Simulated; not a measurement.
Input, command and steps of a relaxation.

```yaml
crystal:
  lattice:
    - [4.4894356622, -1.65793526, 0.0063138035]
    - [4.4894356622, 1.65793526, 0.0063138035]
    - [-3.7104789711, 0.0, 6.6806224979]
  atoms:
    - { symbol: Nb, position: [0.8404092305, 0.8404092305, 0.7996352434] }
    - { symbol: Nb, position: [0.1595907695, 0.1595907695, 0.2003647566] }
    - { symbol: P, position: [0.5968822518, 0.5968822518, 0.899796165] }
    - { symbol: P, position: [0.4031177482, 0.4031177482, 0.100203835] }
    - { symbol: P, position: [0.1339083508, 0.1339083508, 0.5259732095] }
    - { symbol: P, position: [0.8660916492, 0.8660916492, 0.4740267905] }
basis:
  ecutwfc: 420
kpoints:
  mp_grid: { grid: [12, 12, 6] }
hamiltonian:
  xc: pbe
scf:
  occupations: { method: gaussian, width: 0.1 }
output:
  forces: true
  stress: true
  eigenvalues: true
relax:
  adjacent_minimum: "off"
  f_tol: 0.01
  max_steps: 30
  cell: { stress_tol: 0.1, fix: [volume] }
```

```bash
dft run input.yaml --threads 1 --pin off --max-ram 2560MiB --backend cpu --events-out ev --progress --plain --runs-dir out
```

The calculation used an electronic-structure code, DFT PBE, scalar-relativistic, plane waves, PAW.

The volume is held at 1.03 times that of the relaxed cell.

Of 5 frames 4 are shown, positions in Å and forces in eV/Å; the SCF threshold varies from step to step. Steps run on the plane waves of an earlier cell, with a Pulay correction in the pressure. The basis is chosen afresh for the last frame, the zero of the energies, and at times for earlier ones too; energy and pressure step there, also at an unchanged geometry. The mark taken_back stands on steps that the optimiser undid.

```xyz
6
Lattice="4.4894 -1.6579 0.0063 4.4894 1.6579 0.0063 -3.7105 0.0000 6.6806" Properties=species:S:1:pos:R:3:forces:R:3 pbc="T T T" step=1 free_energy_over_end_meV_per_atom=0.45 pressure_GPa=-4.50
Nb    4.5789    0.0000    5.3527    0.0287    0.0000    0.0161
Nb    0.6895    0.0000    1.3406   -0.0287    0.0000   -0.0161
P     2.0207    0.0000    6.0187   -0.1125    0.0000    0.0982
P     3.2477    0.0000    0.6745    0.1125    0.0000   -0.0982
P    -0.7493    0.0000    3.5155    0.0193    0.0000    0.0290
P     6.0177    0.0000    3.1777   -0.0193    0.0000   -0.0290
6
Lattice="4.4650 -1.6723 -0.0040 4.4650 1.6723 -0.0040 -3.7056 0.0000 6.6681" Properties=species:S:1:pos:R:3:forces:R:3 pbc="T T T" step=2 free_energy_over_end_meV_per_atom=0.81 pressure_GPa=-3.88 taken_back
Nb    4.5422    0.0000    5.3258   -0.0203    0.0000   -0.0060
Nb    0.6823    0.0000    1.3343    0.0203    0.0000    0.0060
P     1.9841    0.0000    6.0134    0.0773    0.0000   -0.0683
P     3.2403    0.0000    0.6467   -0.0773    0.0000    0.0683
P    -0.7479    0.0000    3.5118   -0.0700    0.0000   -0.0504
P     5.9724    0.0000    3.1483    0.0700    0.0000    0.0504
6
Lattice="4.4801 -1.6626 0.0029 4.4801 1.6626 0.0029 -3.7079 0.0000 6.6786" Properties=species:S:1:pos:R:3:forces:R:3 pbc="T T T" step=3 free_energy_over_end_meV_per_atom=0.00 pressure_GPa=-4.22
Nb    4.5652    0.0000    5.3452    0.0078    0.0000    0.0050
Nb    0.6871    0.0000    1.3391   -0.0078    0.0000   -0.0050
P     2.0050    0.0000    6.0229   -0.0052    0.0000    0.0073
P     3.2473    0.0000    0.6614    0.0052    0.0000   -0.0073
P    -0.7486    0.0000    3.5158   -0.0146    0.0000   -0.0051
P     6.0009    0.0000    3.1686    0.0146    0.0000    0.0051
6
Lattice="4.4802 -1.6623 0.0031 4.4802 1.6623 0.0031 -3.7077 0.0000 6.6795" Properties=species:S:1:pos:R:3:forces:R:3 pbc="T T T" step=5 free_energy_over_end_meV_per_atom=0.00 pressure_GPa=-4.21
Nb    4.5658    0.0000    5.3463    0.0021    0.0000   -0.0009
Nb    0.6868    0.0000    1.3392   -0.0021    0.0000    0.0009
P     2.0051    0.0000    6.0247    0.0012    0.0000    0.0022
P     3.2475    0.0000    0.6609   -0.0012    0.0000   -0.0022
P    -0.7487    0.0000    3.5162   -0.0095    0.0000   -0.0027
P     6.0014    0.0000    3.1694    0.0095    0.0000    0.0027
```

It took 3.5 min on 1 thread of Intel(R) Xeon(R) Processor @ 2.70GHz, with other jobs on the host, peak memory 0.8 GiB.